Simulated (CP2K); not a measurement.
Write the native input for CP2K 2026.2 that does the following.

```yaml
Task: band structure
Functional: LDA
Potentials_or_basis: GTH_POTENTIALS C GTH-PADE-q4, Be GTH-PADE-q4; TZVP-MOLOPT-PBE-GTH basis
Density_cutoff: 11565 eV
k_mesh: 11 × 11 × 11
Occupations: fermi-dirac, width 0.0259 eV
Spin: no spin polarisation
SCF_solver: diagonalisation with k points
Quickstep_method: GPW
EPS_DEFAULT: 1.0E-10
EPS_SCF: 1.0E-6
MAX_SCF: 100
SCF_GUESS: ATOMIC
k_points_reduced_by_the_point_group: yes
Mesh_centred_on_Gamma: yes
CHOLESKY: OFF
EPS_EIGVAL: 1.0E-7
MIXING_METHOD: BROYDEN_MIXING
MIXING_ALPHA: 0.4
NBUFFER: 8
NGRIDS: 5
Basis_sets: C TZVP-MOLOPT-PBE-GTH-q4, Be TZVP-MOLOPT-PBE-GTH-q4
Potentials: C GTH-PADE-q4 of GTH_POTENTIALS, Be GTH-PADE-q4 of GTH_POTENTIALS
ADDED_MOS: "[12]"
Points_a_segment_of_the_path_NPOINTS: 6
Bands_added_on_the_path: 6
REL_CUTOFF_Ry: 60 Ry
MIXING_BETA_1/bohr: 1.5 1/bohr
CUTOFF_of_the_grids: 850 Ry
```

The system is Be2C.

```
CELL_PARAMETERS angstrom
3.06177 0.00000 0.00000
1.53089 2.65157 0.00000
1.53089 0.88386 2.49993
ATOMIC_POSITIONS crystal
C 0.00000 0.00000 0.00000
Be 0.75000 0.75000 0.75000
Be 0.25000 0.25000 0.25000
```

One way to write it, as run:

be2c_bands.inp

```
&GLOBAL
  PROJECT be2c_bands
  RUN_TYPE ENERGY_FORCE
  PRINT_LEVEL LOW
&END GLOBAL
&FORCE_EVAL
  METHOD QS
  STRESS_TENSOR ANALYTICAL
  &DFT
    BASIS_SET_FILE_NAME BASIS_MOLOPT_UZH
    POTENTIAL_FILE_NAME GTH_POTENTIALS
    &MGRID
      CUTOFF 850
      REL_CUTOFF 60
      NGRIDS 5
    &END MGRID
    &QS
      METHOD GPW
      EPS_DEFAULT 1.0E-10
    &END QS
    &KPOINTS
      SCHEME MONKHORST-PACK 11 11 11
      GAMMA_CENTERED T
      SYMMETRY T
      SYMMETRY_BACKEND SPGLIB
    &END KPOINTS
    &SCF
      SCF_GUESS ATOMIC
      EPS_SCF 1.0E-6
      MAX_SCF 100
      ADDED_MOS 12
      CHOLESKY OFF
      EPS_EIGVAL 1.0E-7
      &DIAGONALIZATION ON
        ALGORITHM STANDARD
      &END DIAGONALIZATION
      &MIXING ON
        METHOD BROYDEN_MIXING
        ALPHA 0.4
        BETA 1.5
        NBUFFER 8
      &END MIXING
      &SMEAR ON
        METHOD FERMI_DIRAC
        ELECTRONIC_TEMPERATURE 300.56
      &END SMEAR
    &END SCF
    &XC
      &XC_FUNCTIONAL
        &LDA_X
        &END LDA_X
        &LDA_C_PW
        &END LDA_C_PW
      &END XC_FUNCTIONAL
    &END XC
    &PRINT
      &KPOINTS ON
      &END KPOINTS
      &MULLIKEN ON
      &END MULLIKEN
      &MO ON
        ENERGIES T
        OCCUPATION_NUMBERS T
        &EACH
          QS_SCF 0
        &END EACH
        ADD_LAST NUMERIC
      &END MO
      &BAND_STRUCTURE
        FILE_NAME bands.bs
        ADDED_MOS 6
        &KPOINT_SET
          UNITS B_VECTOR
          NPOINTS 6
          SPECIAL_POINT GAMMA 0.00000000 0.00000000 0.00000000
          SPECIAL_POINT X 0.50000000 0.00000000 0.50000000
          SPECIAL_POINT W 0.50000000 0.25000000 0.75000000
          SPECIAL_POINT K 0.37500000 0.37500000 0.75000000
          SPECIAL_POINT GAMMA 0.00000000 0.00000000 0.00000000
          SPECIAL_POINT L 0.50000000 0.50000000 0.50000000
          SPECIAL_POINT U 0.62500000 0.25000000 0.62500000
          SPECIAL_POINT W 0.50000000 0.25000000 0.75000000
          SPECIAL_POINT L 0.50000000 0.50000000 0.50000000
          SPECIAL_POINT K 0.37500000 0.37500000 0.75000000
        &END KPOINT_SET
        &KPOINT_SET
          UNITS B_VECTOR
          NPOINTS 6
          SPECIAL_POINT U 0.62500000 0.25000000 0.62500000
          SPECIAL_POINT X 0.50000000 0.00000000 0.50000000
        &END KPOINT_SET
      &END BAND_STRUCTURE
    &END PRINT
  &END DFT
  &SUBSYS
    &CELL
      A 3.0617723625 0.0000000000 0.0000000000
      B 1.5308861813 2.6515726466 0.0000000000
      C 1.5308861813 0.8838575489 2.4999266656
      PERIODIC XYZ
    &END CELL
    &COORD
      C   0.0000000000 0.0000000000 0.0000000000
      Be  4.5926585438 2.6515726466 1.8749449992
      Be  1.5308861813 0.8838575489 0.6249816664
    &END COORD
    &KIND C
      BASIS_SET TZVP-MOLOPT-PBE-GTH-q4
      POTENTIAL GTH-PADE-q4
    &END KIND
    &KIND Be
      BASIS_SET TZVP-MOLOPT-PBE-GTH-q4
      POTENTIAL GTH-PADE-q4
    &END KIND
    &PRINT
      &ATOMIC_COORDINATES ON
      &END ATOMIC_COORDINATES
      &CELL ON
      &END CELL
    &END PRINT
  &END SUBSYS
  &PRINT
    &FORCES ON
    &END FORCES
    &STRESS_TENSOR ON
    &END STRESS_TENSOR
  &END PRINT
&END FORCE_EVAL
```

Potentials or basis: GTH_POTENTIALS C GTH-PADE-q4, Be GTH-PADE-q4; TZVP-MOLOPT-PBE-GTH basis.

Launch:

```console
$ OMP_NUM_THREADS=1 cp2k.psmp -i be2c_bands.inp -o be2c_bands.out
```

Results of the run:

```json
{
 "Pressure": "-4.0 GPa",
 "Band gap on the k mesh": "3.25 eV, indirect (least direct gap 4.10 eV)",
 "Band gap along the path": "3.31 eV, indirect (least direct gap 4.10 eV)",
 "Mulliken charges": "C -0.85; Be +0.42 e"
}
```

Caveat: Mulliken charges move with the basis; the basis of atomic orbitals isn't converged, which shifts pressures, moduli and gaps.

Run time: 59 s on 1 thread of Arm Neoverse V1, with other jobs on the host, peak memory 0.28 GiB.
